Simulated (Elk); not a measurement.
**Run record: optical spectra of LaAg (P4/mmm)**

Computed with LDA, all-electron APW+lo in Elk 11.2.3 with local patches, scalar-relativistic; not a measurement.

The structure is one entry of a database and needn't be the stable phase.

The folder already holds the converged ground state and the states on this k mesh.

The species files are Elk's own with the sphere radii set to La 2.8, Ag 2.6 bohr, and with local orbitals added for empty shells (La f).

Command line:

```sh
OMP_NUM_THREADS=1 elk
```

elk.in:

```
tasks
  121

xctype
  3

rgkmax
  7.5

gmaxvr
  14.0

lmaxapw
  9

lmaxo
  7

lmaxi
  2

nrmtscf
  1.5

lradstp
  4

nempty
  22

epspot
  1e-06

epsengy
  0.0001

maxscl
  150

swidth
  0.005

lorbcnd
  .true.

nxlo
  3

intraband
  .true.

sppath
  './'

avec
  7.19605623890 0.00000000000 0.00000000000
  0.00000000000 7.19605623890 0.00000000000
  0.00000000000 0.00000000000 7.21550486553

atoms
  2
  'La.in'
  1
  0.500000000000 0.500000000000 0.500000000000   0.000 0.000 0.000
  'Ag.in'
  1
  0.000000000000 0.000000000000 0.000000000000   0.000 0.000 0.000

ngridk
  12 12 12

wplot
  150 100 0
  0.007350 1.109830

optcomp
  1 1
  2 2
  3 3
```

The program printed:

```
| Elk code version 11.2.3 started |

| Current task : 121 |

Info(findsymcrys): atomic basis shift (lattice) :
  0.5000000000      0.5000000000      0.5000000000
See GEOMETRY.OUT for new atomic positions

Info(dielectric):
 dielectric tensor written to EPSILON_ij.OUT
 optical conductivity written to SIGMA_ij.OUT
 plasma frequency written to PLASMA_ij.OUT
 for components
  i = 1, j = 1
  i = 2, j = 2
  i = 3, j = 3

| Elk code stopped |
```

The tasks finished; they iterate nothing.

Dielectric function:

Independent-particle optical response of a crystal from Kohn-Sham bands on the k mesh, Lorentzian lines, Drude term, no local fields or excitons; Cartesian axes as in the input.

```json
{
 "Line width": "0.1361 eV",
 "Further gaussian width": "0.3 eV"
}
```

```csv
photon energy (eV),dielectric real xx,dielectric imag xx,dielectric real zz,dielectric imag zz
1.2,-7.27,21.35,-7.156,21.21
2.4,-2.833,9.703,-2.799,9.727
3.6,0.335,6.896,0.353,6.851
4.8,0.148,6.679,0.199,6.651
6,-2.2,5.969,-2.169,5.981
7.2,-2.336,2.48,-2.326,2.475
8.4,-0.954,1.548,-0.962,1.556
9.6,-0.431,0.738,-0.423,0.744
10.8,0.176,0.499,0.177,0.499
12,0.821,0.483,0.822,0.488
13.2,1.156,0.469,1.151,0.466
14.4,1.461,0.736,1.46,0.735
15.6,1.889,0.677,1.885,0.677
16.8,2.08,2.32,2.096,2.311
18,0.871,2.005,0.882,2.02
19.2,0.881,2.064,0.876,2.069
20.4,-0.019,2.205,-0.031,2.209
21.6,0.113,0.916,0.123,0.922
22.8,0.376,1.351,0.355,1.372
24,-0.016,0.905,-0.013,0.897
25.2,0.184,0.582,0.184,0.584
26.4,0.243,0.638,0.243,0.635
27.6,0.344,0.485,0.344,0.485
28.8,0.367,0.465,0.367,0.464
30,0.462,0.399,0.464,0.4
```

Optical constants:

Normal incidence from vacuum, light polarised along x.

```
Line width             : 0.1361 eV
Further gaussian width : 0.3 eV
```

| photon energy (eV) | refractive index | extinction | reflectivity | loss function | absorption (×10⁵ cm⁻¹) |
| --- | --- | --- | --- | --- | --- |
| 1.2 | 2.765 | 3.862 | 0.6198 | 0.042 | 4.697 |
| 2.4 | 1.907 | 2.544 | 0.4888 | 0.095 | 6.188 |
| 3.6 | 1.902 | 1.812 | 0.3501 | 0.1447 | 6.613 |
| 4.8 | 1.848 | 1.807 | 0.3503 | 0.1497 | 8.792 |
| 6 | 1.443 | 2.069 | 0.4369 | 0.1475 | 12.58 |
| 7.2 | 0.732 | 1.694 | 0.5014 | 0.2137 | 12.37 |
| 8.4 | 0.657 | 1.177 | 0.3638 | 0.4681 | 10.03 |
| 9.6 | 0.46 | 0.802 | 0.3365 | 1.011 | 7.8 |
| 10.8 | 0.594 | 0.42 | 0.1256 | 1.782 | 4.596 |
| 12 | 0.942 | 0.256 | 0.018 | 0.5318 | 3.117 |
| 13.2 | 1.096 | 0.214 | 0.0124 | 0.3012 | 2.859 |
| 14.4 | 1.245 | 0.296 | 0.0287 | 0.275 | 4.318 |
| 15.6 | 1.396 | 0.242 | 0.0372 | 0.168 | 3.834 |
| 16.8 | 1.612 | 0.72 | 0.1216 | 0.239 | 12.26 |
| 18 | 1.236 | 0.811 | 0.1261 | 0.4195 | 14.79 |
| 19.2 | 1.25 | 0.826 | 0.1296 | 0.4098 | 16.07 |
| 20.4 | 1.045 | 1.055 | 0.2104 | 0.4535 | 21.8 |
| 21.6 | 0.72 | 0.637 | 0.1439 | 1.075 | 13.94 |
| 22.8 | 0.943 | 0.717 | 0.1205 | 0.687 | 16.56 |
| 24 | 0.667 | 0.679 | 0.1765 | 1.104 | 16.51 |
| 25.2 | 0.63 | 0.461 | 0.1218 | 1.562 | 11.79 |
| 26.4 | 0.68 | 0.469 | 0.1058 | 1.369 | 12.54 |
| 27.6 | 0.685 | 0.354 | 0.0757 | 1.372 | 9.893 |
| 28.8 | 0.692 | 0.336 | 0.0697 | 1.327 | 9.799 |
| 30 | 0.733 | 0.272 | 0.0474 | 1.07 | 8.283 |

### Optical peaks

A zero of eps1 gives a sharp plasmon only where eps2 is small.

```json
{
 "Window top": "30 eV",
 "Line width": "0.1361 eV",
 "Further gaussian width": "0.3 eV",
 "ε₁ rises through zero at x": "3.35, 10.38, 21.47, 24.19 eV",
 "ε₂ there x": "6.91, 0.63, 0.94, 0.85",
 "ε₁ rises through zero at z": "3.34, 10.38, 21.45, 24.15 eV",
 "ε₂ there z": "6.87, 0.63, 0.95, 0.86",
 "Plasma energy (x, y, z)": "4.879, 4.879, 4.879 eV",
 "Reflectivity at 1 eV, x-polarised": "0.6663",
 "Reflectivity at 2 eV, x-polarised": "0.5457",
 "Reflectivity at 3 eV, x-polarised": "0.4012"
}
```

Keep in mind: filled d bands lie too high at this level, so their transitions start too early; this read-out of Elk was held against a second program or published values on a few crystals only; spectra summed at the mesh points alone.

Time and hardware: 19 s on 1 thread of Intel(R) Xeon(R) 6975P-C (Granite Rapids) (shared host), peak memory 0.05 GiB.
